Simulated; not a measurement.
The cell comes from COD entry 1538532, which wasn't checked; take it as a given geometry.

NaTiS$_{2}$: DFT, LDA, PAW with the program's default frozen-core files, scalar-relativistic.

Command: `dft run input.yaml --threads 1 --pin off --max-ram 4096MiB --backend cpu --events-out ev --progress --plain --runs-dir out` The run took 47 s on 1 thread of Arm Neoverse V1, on a shared host, peak memory 0.49 GiB.

```yaml
crystal:
  lattice:
    - [1.7344995398, 1.0014137762, 6.86]
    - [-1.7344995398, 1.0014137762, 6.86]
    - [0.0, -2.0028275524, 6.86]
  atoms:
    - { symbol: Na, position: [0.5, 0.5, 0.5] }
    - { symbol: Ti, position: [0.0, 0.0, 0.0] }
    - { symbol: S, position: [0.274, 0.274, 0.274] }
    - { symbol: S, position: [0.726, 0.726, 0.726] }
kpoints:
  mp_grid: { grid: [11, 11, 11] }
  band_path:
    path:
      - [0.0, 0.0, 0.0]
      - [0.5, 0.5, 0.5]
      - [0.8191268158, 0.1808731842, 0.5]
      - [0.5, -0.1808731842, 0.1808731842]
      - [0.5, 0.0, 0.0]
      - [0.0, 0.0, 0.0]
      - [0.3404365921, -0.3404365921, 0.0]
      - [0.6595634079, 0.0, 0.3404365921]
      - [0.5, 0.0, 0.5]
    npoints: 14
scf:
  occupations: { method: fermi_dirac, width: 0.08 }
hamiltonian:
  xc: lda
  pseudopotentials: { kind: paw }
output:
  forces: true
  stress: true
  eigenvalues: true
  efg: { contact_densities: true }
  populations: true
  bader: true
  dos: { projected: true, de: 0.2, e_range: [-14, 8] }
  write_density: true
  write_potential: true
  elf: true
  volumetric_format: npy
```

Output:

```
basis.fft_grid_basis auto: the FFT boxes are laid along the combinations [[1, -1, 0], [0, 1, 0], [0, -1, 1]] of the cell's own vectors, 3.469, 7.146 and 3.469 Å long. The dense box has 24×48×24 points. Along the cell's own vectors, as sized, it would have 48×48×48, 4.00 times as many. Of the 12 symmetry operations that the crystal satisfies within crystal.symmetry.tolerance (time reversal apart; of a slab, those that keep its plane) the dense box along the cell's own vectors carries 12, and the one as laid loses 8 of those. basis.fft_grid_basis: typed keeps the cell's own vectors: state it where this run's energies or levels are differenced outside the engine with another run's, or held beside a run that keeps those vectors. Those combinations have planes normal to reciprocal vector 3, as the cell's own vectors have. Each planar average written beside output.write_density, output.write_potential has a row for each plane of the box: 24. The volumetric files lie along those combinations, not along the cell's own vectors: a cube or XSF file states them, and fields.json those of NumPy files.
Engine: dft
Pseudopotentials: kind: paw
Pseudopotential: Na, paw, valence charge 9, recommended cutoff 420 eV (normal)
Pseudopotential: Ti, paw, valence charge 12, recommended cutoff 420 eV (normal)
Pseudopotential: S, paw, valence charge 6, recommended cutoff 420 eV (normal)
Functional definition: SPW92
  exchange = slater_x
  correlation = pw_c
Crystal: 4 atoms, lattice volume = 71.493 Å³
Basis set: ecut = 420 eV, 1403 PW (Γ), FFT grids on a1−a2, a2, −a2+a3
Bands: 21, of which v1, the nominal top of the filled ones, is band 17 counted from 1 (16 counted from 0)
Symmetry: 12 space group operations
Space group: R-3m (ITA 166), of the structure as read, at distance tolerance 4.2e-5 Å
k-points: 146 of 1331
Non-local potential: Na, projectors of the file, l = 0: 3, l = 1: 2, l = 2: 1
Non-local potential: Ti, projectors of the file, l = 0: 3, l = 1: 2, l = 2: 3, l = 3: 1
Non-local potential: S, projectors of the file, l = 0: 2, l = 1: 2, l = 2: 2
PAW form: soft (Blöchl's): semilocal exchange-correlation on the pseudo side does not see the compensation charge
PAW frozen core: Na, regenerated for the run's functional, and the local potential with it (the file was generated under x = pbe(κ = 0.804, μ = 0.2195149727645171), c = pbe(β = 0.06672455060314922))
PAW frozen core: Ti, regenerated for the run's functional, and the local potential with it (the file was generated under x = pbe(κ = 0.804, μ = 0.2195149727645171), c = pbe(β = 0.06672455060314922))
PAW frozen core: S, regenerated for the run's functional, and the local potential with it (the file was generated under x = pbe(κ = 0.804, μ = 0.2195149727645171), c = pbe(β = 0.06672455060314922))
PAW one-centre angular grid: Na, 110 points (default); XC on 64 Gauss nodes
PAW one-centre angular grid: Ti, 590 points (default); XC on 64 Gauss nodes
PAW one-centre angular grid: S, 110 points (default); XC on 64 Gauss nodes
Initial density: superposition of atomic densities (neutral atoms: chi_scale 0, normalization atom), corrected by the library's trained network
Initial wavefunctions: pseudopotential atomic-orbital guess
Functional: x = slater, c = lda
SCF iter   1: F=—  HF=-5661.225840 eV  |F-HF|=—  |Δ(HF+E_count)|=         —  Δρ=6.84e-3  dr2=3.12e-2  ethr=1.77e-3  ⟨swp⟩=5.3  Hψ=15050  notcnv=0
preconditioner: auto → LDOS  [metal: Δε(μ)=0.005 eV  Ē_g=7.753 eV  σ=0.080 eV  W_gap=0.01  n_scr=16 (ndim 8)  ℏωp=18.1 eV  f_vac=0.026  D(μ)=2.94/eV (n_scr^D=28)  β→1.0]
SCF iter   2: F=—  HF=-5661.217248 eV  |F-HF|=—  |Δ(HF+E_count)|=   8.59e-3  Δρ=3.53e-3  dr2=4.75e-3  ethr=9.46e-5  ⟨swp⟩=2.0  Hψ=7146  notcnv=0
SCF iter   3: F=—  HF=-5661.214520 eV  |F-HF|=—  |Δ(HF+E_count)|=   2.73e-3  Δρ=1.03e-3  dr2=5.29e-4  ethr=1.44e-5  ⟨swp⟩=2.0  Hψ=5328  notcnv=0
SCF iter   4: F=—  HF=-5661.214280 eV  |F-HF|=—  |Δ(HF+E_count)|=   2.40e-4  Δρ=2.07e-4  dr2=3.41e-5  ethr=1.60e-6  ⟨swp⟩=2.0  Hψ=5356  notcnv=0
SCF iter   5: F=—  HF=-5661.214272 eV  |F-HF|=—  |Δ(HF+E_count)|=   7.89e-6  Δρ=8.17e-5  dr2=5.44e-6  ethr=1.03e-7  ⟨swp⟩=2.0  Hψ=4823  notcnv=0
SCF iter   6: F=—  HF=-5661.214271 eV  |F-HF|=—  |Δ(HF+E_count)|=   1.12e-6  Δρ=2.08e-5  dr2=6.45e-7  ethr=1.65e-8  ⟨swp⟩=2.0  Hψ=4065  notcnv=0
SCF iter   7: F=-5661.214271 eV  HF=-5661.214271 eV  |F-HF|=2.50e-8  |Δ(HF+E_count)|=   1.05e-7  Δρ=6.75e-6  dr2=4.19e-8  ethr=3.03e-10  ⟨swp⟩=8.8  Hψ=20432  notcnv=0
SCF 1 converged in 7 iterations: F = -5661.214271 eV  dr2 = 4.19e-8
  Residual-converged pass: ⟨swp⟩=1.0  Hψ=3650  notcnv=0  max |occ|·‖R‖ = 7.1e-9 eV (tolerance 1.0e-8 eV)  dr2=4.19e-8  dr2_onsite=1.80e-9  max |Δocc| = 6.0e-11
  greatest PAW one-centre occupation: 0.999 electrons in one spin orbital (limit 2), on the Na atom at site 0 (counted from 0), in its partial waves of l = 0
NSCF: frozen V_eff on 113 k-points
SCF converged after 7 iterations
Free energy (F): -5661.214271 eV
Harris-Foulkes:  -5661.214271 eV  (|F-HF|=2.50e-8)
Internal energy: -5661.153304 eV  (E = F + TS)
E sigma→0 (E₀):  -5661.183788 eV
Entropy (-TS):   -0.060967 eV (-15.242 meV/atom)
Fermi energy:    8.789026 eV
--- Per-component energies (eV) ---
  E_band       = -386.512662
  E_kinetic    = 617.409965
  E_local      = -2711.247954  (includes V_loc(G=0)·N_el)
  E_nonlocal   = 186.687655
  E_hartree    = 1048.257790
  E_xc         = -331.991510
  E_vxc        = -352.811294  (∫ρ·V_xc dr)
  E_paw        = -2381.510036  (= ΣΔE_a)
  E_vpaw       = -223.058866  (= ΣTr[D̂ρ^β])
  E_aug_tail   = 0.000085  (compensation charges beyond the density's cutoff)
  E_ewald      = -2089.532534
  E_core_change = 0.773235  (= ΣΔE_core)
  E_smearing   = -0.060967  (= −TS)
  E_closure    = -0.000000  (closes the sum)
  Σ components = -5661.214271   (vs F -5661.214271, Δ=0.00e0)
--- Forces (eV/Å), atoms counted from 1 ---
  atom   1  Na     0.00000000     0.00000000    -0.00000000
  atom   2  Ti     0.00000000     0.00000000     0.00000000
  atom   3  S      0.00000000    -0.00000000    -2.79989826
  atom   4  S     -0.00000000     0.00000000     2.79989826
  max |Σ_I F_I| component: 4.63e-18 eV/Å
--- Stress (GPa, compression-positive) ---
        5.472828       0.000000       0.000000
        0.000000       5.472828       0.000000
        0.000000       0.000000       6.395960
  P = ⅓ Tr σ = 5.7805 GPa (57.805 kbar)
--- PAW observables at the nuclei: V_zz in 10²¹ V/m², potentials from the cell's mean, atoms counted from 1 ---
  atom   1  Na V_zz =    -0.679806   η = 0.0000   by run symmetry: allowed
            electrostatic potential = -978.570251 V   contact ρ = 5837.002205 e/Å³
  atom   2  Ti V_zz =    -1.722537   η = 0.0000   by run symmetry: allowed
            electrostatic potential = -2526.164078 V   contact ρ = 56419.445597 e/Å³
  atom   3  S  V_zz =    +0.463719   η = 0.0000   by run symmetry: allowed
            electrostatic potential = -1634.290779 V   contact ρ = 19601.932664 e/Å³
  atom   4  S  V_zz =    +0.463719   η = 0.0000   by run symmetry: allowed
            electrostatic potential = -1634.290779 V   contact ρ = 19601.932664 e/Å³
--- Band table (eV; the first three rows and the last of 146) ---
  k-point 0: bands = ["-48.2383", "-43.7341", "-24.8713", "-24.8713", "-24.7693", "-16.2307", "-16.2307", "-16.2178", "-6.2296", "-4.3982", "2.2741", "4.3232", "4.3232", "6.3460", "7.4750", "7.4750", "8.6388", "8.6388", "8.8341", "11.0586", "12.2091"]
  k-point 1: bands = ["-48.2374", "-43.7338", "-24.8831", "-24.8739", "-24.7671", "-16.2356", "-16.2318", "-16.2169", "-6.1277", "-4.3890", "2.3932", "4.0536", "4.3736", "6.5885", "6.7728", "7.1255", "8.7813", "8.9651", "8.9860", "11.2445", "11.6783"]
  k-point 2: bands = ["-48.2347", "-43.7330", "-24.9147", "-24.8808", "-24.7609", "-16.2487", "-16.2348", "-16.2143", "-5.8389", "-4.3654", "2.7268", "3.5773", "4.5065", "5.5239", "6.5764", "6.8739", "8.7378", "9.3318", "9.4764", "10.9111", "11.8262"]
  k-point 145: bands = ["-48.2374", "-43.7338", "-24.8831", "-24.8739", "-24.7670", "-16.2356", "-16.2318", "-16.2171", "-6.0818", "-4.4812", "2.9521", "3.8956", "4.3795", "5.5095", "6.7572", "7.1055", "8.7710", "8.9822", "9.9692", "11.1892", "11.8953"]
--- Löwdin populations: 4 sites ---
  site symbol       q [e]
     0     Na      8.3849
     1     Ti     11.4576
     2      S      6.4797
     3      S      6.4797
  spilling = 0.006000 (of n_electrons = 33.000000)
--- Bader charges: 4 sites ---
  site symbol  charge [e]  shift [e]
     0     Na      0.8181     0.0000
     1     Ti      1.5312     0.0010
     2      S     -1.1747     0.0005
     3      S     -1.1747     0.0005
  estimated error of the sums over rays = 3.3e-4 e
```

populations.tsv:

```
# site	symbol	l	j	q
# orbitals = lowdin
# n_electrons = 33.000000
# spilling = 0.006000
0	Na	0_2S	-	1.991254
0	Na	0_3S	-	0.395908
0	Na	1_2P	-	5.997732
1	Ti	0_3S	-	1.929531
1	Ti	0_4S	-	0.568020
1	Ti	1_3P	-	5.992168
1	Ti	2_3D	-	2.967890
2	S	0_3S	-	1.717895
2	S	1_3P	-	4.761848
3	S	0_3S	-	1.717895
3	S	1_3P	-	4.761848
```

bader_charges.tsv:

```
# site	symbol	x_ang	y_ang	z_ang	partial_charge_e	electrons	volume_ang3	relative_density_drop	shared_charge_e	partial_wave_shift_e
# quadrature_error_electrons = 3.3e-4
0	Na	0.0000	0.0000	10.2900	0.81812	10.18188	10.48	-	0.81812	0.00003
1	Ti	0.0000	0.0000	0.0000	1.53124	20.46876	9.04	-	1.53124	0.00104
2	S	0.0000	0.0000	5.6389	-1.17470	17.17470	25.99	-	-1.17470	0.00054
3	S	0.0000	0.0000	14.9411	-1.17467	17.17467	25.99	-	-1.17467	0.00054
```

Spin polarisation is left out, and whether a magnetic state lies lower isn't shown here.
